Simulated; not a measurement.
Crystal: SnS.

```
CELL_PARAMETERS angstrom
0.00000 2.90000 2.90000
2.90000 0.00000 2.90000
2.90000 2.90000 0.00000
ATOMIC_POSITIONS crystal
Sn 0.50000 0.50000 0.50000
S 0.00000 0.00000 0.00000
```

Measurements of this composition are mostly on another form, of space group No. 62.

Base run:

| Quantity | Value |
| --- | --- |
| Program | unnamed code |
| Functional | PBE |
| Potentials or basis | all-electron PAW datasets made for the crystal |
| Cutoff | 260 eV (chosen from the basis error) |
| k mesh | 6 × 6 × 6 |
| Occupations | fermi-dirac, width 0.05 eV |
| Spin | no spin polarisation |

Its results: band gap on the k mesh 0.63 eV, direct; pressure 0.9 GPa.

**Question.** The run is repeated on the same cell with these changes: functional from PBE to HSE06; cutoff from 260 eV (chosen from the basis error) to 290 eV (chosen from the basis error). What comes out?

**Answer.** Band gap on the k mesh 0.45 eV, direct; pressure -0.2 GPa.

Caveats: spin-orbit coupling is left out, which moves the levels of the heavy elements.

A k mesh can miss the band edges.

Wall-clock times with 2 atoms in the input: PBE single point, 2.5 s; HSE06 single point, 1.9 min. They ran on one thread of Arm Neoverse V2. This isn't a like-for-like benchmark. The hosts were shared, and the program was a development build.
